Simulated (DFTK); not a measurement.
LiH under changes of volume

One of the cells (8.449 Å³/atom); the others are scaled copies at fixed shape and fractional positions:

```
Li H
1.0
     0.00000    2.03675    2.03675
     2.03675    0.00000    2.03675
     2.03675    2.03675    0.00000
Li H
1 1
Direct
  0.00000 0.00000 0.00000
  0.50000 0.50000 0.50000
```

* Program: DFTK 0.8.2
* Functional: PBEsol
* Potentials or basis: dojo.nc.sr.pbesol.v0_4_1.standard.upf (PBEsol)
* Cutoff: 1007 eV
* k mesh: 11 × 11 × 11
* Occupations: fermi-dirac, width 0.05 eV
* Spin: no spin polarisation

```tsv
volume (Å³/atom)	energy over the lowest point (meV/atom)	pressure (GPa)	gap on the mesh (eV)
7.942	0.00	-0.3	2.94
8.111	0.69	-1.1	2.96
8.280	2.12	-1.7	2.97
8.449	4.23	-2.3	2.98
8.618	6.95	-2.9	2.99
8.787	?	?	?
8.956	14.03	-3.9	3.01
```

Problem. What does the run at 8.787 Å³/atom give?

Solution. Energy over the lowest point 10.23 meV/atom; pressure -3.4 GPa; gap on the mesh 3.00 eV.

Worked out: A Birch-Murnaghan fit of order 3 (a polynomial in V^(-2/3)) to the other rows has its minimum at 7.88 Å³/atom, just outside them, with B0 = V·E''(V) = 37 GPa and B' = 3.4. It gives 10.23 meV/atom at 8.787 Å³/atom, against the run's 10.23, and -dE/dV = -3.4 GPa, against -3.4. A straight line through the other rows of the gap, of slope 0.557 eV per unit of ln V (its deformation potential), gives 3.00 eV, against the run's 3.00.

Energies are extrapolated to zero smearing.

Caveats: the minimum lies near or beyond the end of the volumes run; an odd mesh through Γ misses points on the zone boundary, where band edges often lie.

Timing: 7 timed runs behind this (PBEsol single point; inputs of 2 atoms) took 8.3 to 14 s of wall time each (median 9.7 s), on one thread of Intel Xeon 6975P-C (Granite Rapids). Launch command: `julia --threads=1 run.jl`. The hosts were shared, so the times are rough.
